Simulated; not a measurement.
# BePd: what a set of calculations says

Plane-wave DFT with scalar-relativistic PAW potentials. The crystal relaxes under PBE to Pm-3m with a = 2.829 Å, 11.32 Å³/atom. No spin polarisation.

```
Be Pd
1.0
     2.82876    0.00000    0.00000
     0.00000    2.82876    0.00000
     0.00000    0.00000    2.82876
Be Pd
1 1
Direct
  0.00000 0.00000 0.00000
  0.50000 0.50000 0.50000
```

Each line comes from a run of its own, at the level named and at that level's relaxed cell.

- Compression. PBE: B0 = 173 GPa, B' = 4.6.
- Elasticity. PBEsol: B = 191, G = 66, E = 177 GPa, ν = 0.35 (Hill).
- Under pressure. PBE: at 60 GPa the volume is 80.9 % of its rest value, relaxed within the start's symmetry (group found there: Pm-3m).

All values are for 0 K without zero-point motion.

Timing: 15 of the runs behind this (inputs of 2 atoms) needed 1.9 to 43 s of wall time each (median 5.2 s), on one thread of Arm Neoverse V1 or Arm Neoverse V2 (where recorded). Some hosts were shared, and the program was a development build.
